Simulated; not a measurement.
# SiO2: the band gap up the ladder of functionals

One table from this session's results is given with a row withheld; the runs are named, their logs left out.

The runs shown are made with an electronic-structure code. PAW datasets, plane waves. (Simulation; spin polarisation is off.)

## The cell

The cell was relaxed beforehand with r2SCAN.

The symmetry is P3_121 (No. 152, trigonal); conventional cell a = 4.920 Å, c = 5.415 Å, 12.61 Å³ an atom. Around Si lie 4 O at 1.61–1.62 Å; around O lie 2 Si at 1.61–1.62 Å.

Structure file:

```cif
data_structure
_symmetry_space_group_name_H-M 'P3_121'
_symmetry_Int_Tables_number 152
_cell_length_a 4.9195
_cell_length_b 4.9195
_cell_length_c 5.4150
_cell_angle_alpha 90.000
_cell_angle_beta 90.000
_cell_angle_gamma 120.000
_cell_volume 113.49
loop_
_atom_site_label
_atom_site_type_symbol
_atom_site_symmetry_multiplicity
_atom_site_Wyckoff_symbol
_atom_site_fract_x
_atom_site_fract_y
_atom_site_fract_z
_atom_site_occupancy
Si1 Si 3 a 0.53111 0.53111 0.00000 1
O1 O 6 c 0.26918 0.41312 0.78442 1
```

Set-up of the first run:

input.yaml reads:

```yaml
crystal:
  lattice:
    - [4.9195450082, 0.0, 0.0]
    - [-2.4597725041, 4.2604509522, 0.0]
    - [0.0, 0.0, 5.414954432]
  atoms:
    - { symbol: Si, position: [0.5311140444, 0.5311140444, 0.0] }
    - { symbol: Si, position: [0.0, 0.4688859556, 0.6666666667] }
    - { symbol: Si, position: [0.4688859556, 0.0, 0.3333333333] }
    - { symbol: O, position: [0.2691838883, 0.4131153192, 0.7844201673] }
    - { symbol: O, position: [0.5868846808, 0.8560685691, 0.1177535006] }
    - { symbol: O, position: [0.1439314309, 0.7308161117, 0.4510868339] }
    - { symbol: O, position: [0.4131153192, 0.2691838883, 0.2155798327] }
    - { symbol: O, position: [0.7308161117, 0.1439314309, 0.5489131661] }
    - { symbol: O, position: [0.8560685691, 0.5868846808, 0.8822464994] }
kpoints:
  mp_grid: { grid: [6, 6, 6] }
  band_path:
    path:
      - [[0.0, 0.0, 0.0], [0.5, -5.458828517136e-17, -3.085998765582e-18], [0.3333333333333, 0.3333333333333, -2.057332510388e-18], [0.0, 0.0, 0.0], [1.053684316341e-34, -7.234319795294e-35, 0.5], [0.5, -5.395056670497e-17, 0.5], [0.3333333333333, 0.3333333333333, 0.5], [1.053684316341e-34, -7.234319795294e-35, 0.5]]
      - [[0.5, -5.395056670497e-17, 0.5], [0.5, -5.458828517136e-17, -3.085998765582e-18]]
      - [[0.3333333333333, 0.3333333333333, 0.5], [0.3333333333333, 0.3333333333333, -2.057332510388e-18]]
    npoints: 10
hamiltonian:
  xc: pbe
scf:
  occupations: { method: fermi_dirac, width: 0.02 }
  n_extra_bands: 6
output:
  forces: true
  stress: true
  eigenvalues: true
```

Launch:

```console
$ dft run input.yaml --threads 2 --pin off --max-ram 29491MiB --backend cpu --events-out ev --progress --plain --runs-dir out
```

Among the steps run: PBE band path; r2SCAN at the same geometry; HSE06 at the same geometry; PBE0; LDA; DDH-PBE0; r2SCANh at the same geometry.

One table of the session follows, with a row left open; its other results are not shown here.

| level | gap (eV) |
| --- | --- |
| PBE | 5.95 |
| r2SCAN | 6.60 |
| HSE06 | 7.79 |
| PBE0 | 8.55 |
| LDA | ? |
| DDH-PBE0 | 10.18 |
| r2SCANh | 7.53 |

Estimate the missing values for LDA.

As computed: gap (eV): 5.71. In the column «gap (eV)» it is the lowest.

Meshes: PBE 6×6×6, r2SCAN 6×6×6, HSE06 6×6×4, PBE0 6×6×4, LDA 6×6×6, DDH-PBE0 6×6×4, r2SCANh 6×6×4

LDA gives the least gap, 5.71 eV, and DDH-PBE0 the largest, 10.18 eV. Against HSE06, PBE is short by 1.84 eV, at 76 % of it, and r2SCAN 85 %. PBE0 lies 0.76 eV above HSE06, which differs from it by screening the long-range exchange.

Limits of these values: Warnings in the runs' records: stress scf threshold loose, stress exchange threshold loose.

Timing: 7 timed runs behind this (inputs of 9 atoms) needed 4.9 s to 2.3 min of wall time each (median 1.9 min), on 2 threads of AMD EPYC 7R13 (Zen 3), plus one NVIDIA H100 GPU for 4 of the runs. Of these: LDA single point, 4.9 s on 2 threads; PBE band structure, 9.3 s on 2 threads; r2SCAN single point, 12 s on 2 threads; PBE0 single point, 1.9 min on one NVIDIA H100 GPU, with 2 threads; HSE06 single point, 1.9 min on one NVIDIA H100 GPU, with 2 threads; r2SCANh single point, 2 min on one NVIDIA H100 GPU, with 2 threads. This isn't a like-for-like benchmark. The hosts were shared, so the times are rough. The program was a development build.
